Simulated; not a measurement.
## Defects on Ti sites of BaTiO3

Host: BaTiO3 (cubic perovskite type, Pm-3m), a cell from the COD. Each run holds one defect in a supercell and relaxes the ions at the host's lattice; DFT with the program (plane waves and PAW, scalar-relativistic, PBE). Charged cells have a uniform background.

**Question.** Which defects push their neighbours away, and which pull them in?

**Answer.** 

| defect | cell charge | atoms in the cell | neighbours in the host (Å) | after relaxing (Å) | change (%) | gap on the mesh (eV) | absolute moment (μB) |
| --- | --- | --- | --- | --- | --- | --- | --- |
| Si for Ti | 0 | 40 | 6 O at 2.00 | 1.90 | -5.0 | 1.7 | run without spin |
| Cr for Ti | -1 | 40 | 6 O at 2.00 | 2.03 | +1.4 | 0.8 | 3.3 |
| As for Ti | +1 | 20 | 6 O at 2.00 | 1.92 | -4.2 | 1.5 | run without spin |
| Sn for Ti | 0 | 20 | 6 O at 2.00 | 2.06 | +2.8 | 2.5 | run without spin |
| Hf for Ti | 0 | 20 | 6 O at 2.00 | 2.06 | +2.9 | 2.2 | run without spin |

The neighbours move outwards for Cr for Ti (-1), Sn for Ti and Hf for Ti. They move inwards for Si for Ti and As for Ti (+1). The widest shell is that of Hf for Ti (+2.9 %), the tightest that of Si for Ti (-5.0 %). Over the substituted atoms the rank correlation of the mean distance with the covalent radius of the new atom is 0.97; the charge of the cells differs too.

The perfect cells hold 20 to 40 atoms, so the defects feel their images, and rows with different cells compare less closely. The open d or f shell of Cr is treated in PBE without a Hubbard term. The calculated pressure of the neutral cells reaches 8 GPa. The atoms started on their sites, so minima off the site may be missed. Runs in which the defect rebuilt its surroundings (a neighbour moved by more than 0.75 Å, or the shell split) are left out, so the table shows the tamer cases. This high-symmetry form of BaTiO3 is unstable when cold, to polar off-centring of Ti, which the symmetry of the start holds back wholly or in part.

Run times: 5 timed runs behind this (inputs of 20 to 40 atoms) took 29 s to 3.2 min of wall time each (median 31 s), on 1 to 4 threads of various Arm Neoverse and Intel Xeon processors. Launch command of the longest: `dft run input.yaml --threads 4 --pin off --max-ram 8192MiB --backend cpu --events-out ev --progress --plain --runs-dir out`. The machines were shared, so the times are rough. The program was a development build.
